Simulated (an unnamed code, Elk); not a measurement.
## Band structure of ScPt

```
CELL_PARAMETERS angstrom
3.27000 0.00000 0.00000
0.00000 3.27000 0.00000
0.00000 0.00000 3.27000
ATOMIC_POSITIONS crystal
Sc 0.50000 0.50000 0.50000
Pt 0.00000 0.00000 0.00000
```

Atoms are numbered in the order listed.

The cell is COD entry 1537628, as deposited and not checked against the literature; nothing was relaxed.

Spin polarisation is left out, and whether a magnetic state lies lower isn't shown here.

Spin–orbit coupling is left out, though it moves levels of the heavy atoms by tenths of an eV or more.

Theory: Elk 11.2.3 with local patches, DFT, PBE, all-electron APW+lo, Dirac cores, scalar-relativistic bands.

Sampling and basis: a Γ-centred 9×9×9 k mesh, Fermi–Dirac smearing of 0.0816 eV, R·Kmax = 8 on the mean sphere radius, lmax = 10, no spin polarisation; the unnamed code's LAPW agrees with Elk's plain run of this crystal in finding no gap (where the two part, Elk's levels and gaps are left out).

Points in fractions of the reciprocal vectors of this cell: Γ (0, 0, 0), X (0, 0.5, 0), M (0.5, 0.5, 0), R (0.5, 0.5, 0.5). The path joins them by straight lines in the order Γ–X–M–Γ–R–X–R–M; legs that retrace an earlier one aren't tabulated. Energies are in eV from the Fermi level.

(1) Metal or insulator at this level of theory?

(2) Tabulate bands 17 to 24, counted from the lowest band of the run, along the path.

Answers

(1) No gap opens: metallic or semimetallic.

(2) 
```csv
k (1/Å),point,band 17,band 18,band 19,band 20,band 21,band 22,band 23,band 24
0.00,Γ,-5.11,-2.71,-2.71,-2.71,1.58,1.58,3.58,3.58
0.19,,-4.99,-2.75,-2.75,-2.68,1.46,1.62,3.22,3.22
0.38,,-4.67,-2.86,-2.86,-2.58,1.09,1.59,2.51,2.51
0.58,,-4.19,-2.98,-2.98,-2.46,0.60,1.05,1.88,1.88
0.77,,-3.61,-3.07,-3.07,-2.35,-0.07,0.19,1.46,1.46
0.96,X,-3.22,-3.11,-3.11,-2.31,-0.77,0.02,1.32,1.32
1.15,,-3.78,-3.18,-2.51,-2.50,-0.82,0.25,1.41,1.60
1.35,,-3.85,-3.35,-2.95,-1.74,-0.90,0.82,1.57,2.24
1.54,,-3.55,-3.37,-3.05,-0.96,-0.86,1.47,1.53,2.94
1.73,,-3.71,-3.66,-2.01,-0.93,-0.01,1.01,1.95,3.46
1.92,M,-3.76,-3.76,-1.46,-0.67,0.39,0.39,2.09,3.65
2.15,,-3.70,-3.61,-2.03,-1.47,0.53,0.82,1.93,3.31
2.37,,-3.52,-3.22,-2.98,-2.72,0.64,1.31,1.56,2.60
2.60,,-3.86,-3.26,-3.22,-2.78,0.97,1.34,1.50,2.10
2.83,,-4.54,-2.99,-2.98,-2.59,1.26,1.56,1.96,2.28
3.05,,-4.96,-2.79,-2.77,-2.65,1.47,1.58,3.04,3.05
3.28,Γ,-5.11,-2.71,-2.71,-2.71,1.58,1.58,3.58,3.58
3.52,,-4.97,-2.79,-2.79,-2.65,1.53,1.53,2.82,3.38
3.76,,-4.59,-3.03,-3.03,-2.70,1.45,1.45,1.84,2.88
3.99,,-4.05,-3.37,-3.37,-3.24,1.45,1.45,2.04,2.42
4.23,,-3.77,-3.77,-3.38,-3.38,1.08,1.08,2.53,2.53
4.47,,-4.02,-2.99,-2.76,-2.76,0.33,0.33,3.09,3.09
4.71,,-4.17,-2.09,-2.09,-1.84,-0.51,-0.51,3.61,3.61
4.94,R,-4.21,-1.40,-1.40,-1.28,-1.28,-1.28,3.21,3.81
5.17,,-4.16,-2.23,-2.14,-1.15,-1.08,-0.42,3.55,3.72
5.40,,-3.99,-3.20,-2.99,-1.01,-0.95,0.39,2.88,3.49
5.62,,-3.87,-3.57,-3.57,-1.06,-0.96,0.96,2.00,3.30
5.85,,-3.96,-3.58,-3.12,-1.60,-0.90,1.09,1.24,2.97
6.08,,-3.84,-3.27,-2.58,-2.37,-0.82,0.33,1.31,1.83
6.30,X,-3.22,-3.11,-3.11,-2.31,-0.77,0.02,1.32,1.32
7.66,R,-4.21,-1.40,-1.40,-1.28,-1.28,-1.28,3.21,3.81
7.90,,-4.15,-2.73,-1.41,-1.11,-1.11,-0.67,3.45,3.80
8.14,,-4.00,-4.00,-1.43,-0.62,-0.62,-0.58,2.78,3.77
8.38,,-3.83,-3.83,-1.45,-0.64,0.02,0.02,2.28,3.75
8.62,M,-3.76,-3.76,-1.46,-0.67,0.39,0.39,2.09,3.65
```

Wall time with 2 atoms in the input: unnamed code, 39 s, on one thread (processor not recorded). The unnamed code was a development build.
